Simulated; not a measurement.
# Magnetic states of NbFeO$_{4}$

```
Nb Fe O
1.0
     4.63700    0.00000    0.00000
     0.00000    5.60700    0.00000
    -0.00523    0.00000    4.99200
Nb Fe O
2 2 8
Direct
  0.00000 0.81760 0.25000
  0.00000 0.18240 0.75000
  0.50000 0.33130 0.25000
  0.50000 0.66870 0.75000
  0.76700 0.88400 0.91900
  0.23300 0.88400 0.58100
  0.23300 0.11600 0.08100
  0.76700 0.11600 0.41900
  0.73800 0.61600 0.41800
  0.26200 0.61600 0.08200
  0.26200 0.38400 0.58200
  0.73800 0.38400 0.91800
```

Computed with plane-wave PAW DFT: PBE with U_eff = 4.0 eV on Fe d (all-electron-ortho-atomic projectors), 420 eV cutoff, 5×4×5 Γ-centred mesh, fermi-dirac occupations of width 0.050 eV. The atoms are fixed and numbered as listed; spin is collinear, without spin-orbit coupling.

Different starts of the self-consistent cycle ended in different solutions. Their moments in μB:

```csv
state,Fe3,Fe4,other atoms together,size of the net moment a cell
A,3.84,-3.84,0.00,0.00
B,0.00,0.00,0.00,0.00
C,3.86,3.86,1.17,10.00
```

Site moments are taken in small spheres that don't touch (radius about 0.4 of the atom's shortest bond), so those of the magnetic atoms read low, and they needn't add up to the net moment. State B was run without spin polarisation.

Problem. What is the order in energy at zero smearing?

Solution. State A (antiparallel, compensated) is lowest; C (parallel moments) lies 4.3 meV above it, B (without moments) lies 379 meV above it, all counted an atom of the cell.

Problem. What do states C and A say about the exchange?

Solution. Between C and A the moments keep their size (3.86 against 3.84 μB in the mean), so the difference mostly measures the exchange between the flipped sites: the antiparallel order gains 26 meV for each Fe atom. The nearest flipped pair stands 3.13 Å apart. Flipped pairs are linked through O; the widest Fe–O–Fe angle among the nearer links is 99°, at 3.13 Å between the metal atoms.

Problem. What does magnetism gain here?

Solution. 379 meV an atom of the cell, or 2274 meV for each Fe atom, against state B, which has none. A run without spin would miss this and give wrong energies and forces. That state isn't the paramagnet, which keeps its moments, so this is no ordering energy, and a U raises it further by its penalty on part-filled orbitals.

The cell is that of a Crystallography Open Database entry, unchanged.

Caveats: only orders that fit this cell and collinear spins were tried, so the true order may need a larger cell or canted moments; atoms and cell are not relaxed, and each state would relax in its own way; the U is a value in common use, not computed for this crystal; the k mesh is coarse, so differences of a few meV are uncertain where a state is a metal; at this level the entry's cell stands at +8 GPa (positive in compression); one start a pattern, so a lower state of the same pattern may exist; the atoms stand off equilibrium, with forces up to 0.9 eV/Å.
